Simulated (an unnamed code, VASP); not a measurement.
**Two plane-wave programs on CdTe**

Contents of INCAR:

```
SYSTEM = CdTe
PREC = Accurate
ENCUT = 520
EDIFF = 1E-7
ISMEAR = -1
SIGMA = 0.05
LREAL = .False.
LASPH = .True.
NELM = 80
ALGO = Normal
ISIF = 2
LWAVE = .False.
LCHARG = .False.
GGA = PE
NBANDS = 26
```

Contents of KPOINTS:

```
regular mesh
0
Gamma
  7 7 4
  0 0 0
```

File POSCAR:

```
CdTe
1.0
    4.6332671542      0.0000000000      0.0000000000
   -2.3166335771      4.0125270580      0.0000000000
    0.0000000000      0.0000000000      7.6024321800
Te Cd
2 2
Direct
    0.6606240000      0.3336210000      0.8712830000
    0.3331710000      0.6655940000      0.3752490000
    0.6724650000      0.3236870000      0.5030890000
    0.3334420000      0.6746560000     -0.0011610000
```

File input.yaml:

```yaml
crystal:
  lattice:
    - [4.6332671542, 0.0, 0.0]
    - [-2.3166335771, 4.012527058, 0.0]
    - [0.0, 0.0, 7.60243218]
  atoms:
    - { symbol: Te, position: [0.660624, 0.333621, 0.871283] }
    - { symbol: Te, position: [0.333171, 0.665594, 0.375249] }
    - { symbol: Cd, position: [0.672465, 0.323687, 0.503089] }
    - { symbol: Cd, position: [0.333442, 0.674656, -0.001161] }
hamiltonian:
  xc: pbe
  pseudopotentials: { kind: paw }
kpoints:
  mp_grid: { grid: [7, 7, 4] }
scf:
  occupations: { method: fermi_dirac, width: 0.05 }
output:
  forces: true
  stress: true
  eigenvalues: true
```

Change from the starting cell: atoms moved at random, drawn with an rms of 0.05 Å.

Alike in both runs: task single point; functional PBE; k mesh 7 × 7 × 4; occupations fermi-dirac, width 0.05 eV; no spin polarisation.

|  | VASP | unnamed code |
| --- | --- | --- |
| version | VASP 6.6.1 | unnamed code |
| potentials or method | VASP PAW PBE potentials, release 64 (Te, Cd) | unnamed-code PAW |
| plane-wave cutoff (eV) | 520 | 420 |
| valence electrons in the cell | 36 | 72 |

The unnamed code gave:

```
gap on the k mesh at the Fermi level (eV)       : 0.66
least direct gap on the mesh (eV)               : 0.66
pressure (GPa)                                  : 1.0
largest component of the traceless stress (GPa) : 0.41
rms of the force components (eV/Å)              : 0.132
```

**Question.** What did VASP give for the same quantities?

**Answer.** gap on the k mesh at the Fermi level (eV): 0.66; least direct gap on the mesh (eV): 0.66; pressure (GPa): 1.1; largest component of the traceless stress (GPa): 0.42; rms of the force components (eV/Å): 0.134.

Atom by atom the forces differ by 0.002 eV/Å (rms over components). The functional is the same, so the differences come from potentials, cutoffs and numerics. The two sets of potentials don't hold the same shells in valence.

Caveats: spin-orbit coupling is left out, which moves the levels of the heavy elements; odd divisions of the mesh miss points on the zone boundary, where band edges often lie, so the gap on the mesh can be too wide (unnamed code).

How long it took:

|  | VASP | unnamed code |
| --- | --- | --- |
| wall time | not given | 27 s |
| run on | 1 core | 2 threads |
| processor | Intel Xeon Platinum 8488C (Sapphire Rapids) | Arm Neoverse V1 |
| launch command | `mpirun -np 1 vasp_std > vasp.out` | `dft run input.yaml --threads 2 --pin off --max-ram 5120MiB --backend cpu --events-out ev --progress --plain --runs-dir out` |

Each time is that of a single run on a host shared with other jobs, which can slow it. A run may also have computed things that aren't shown. The unnamed code was a development build. These times show the scale of the cost.
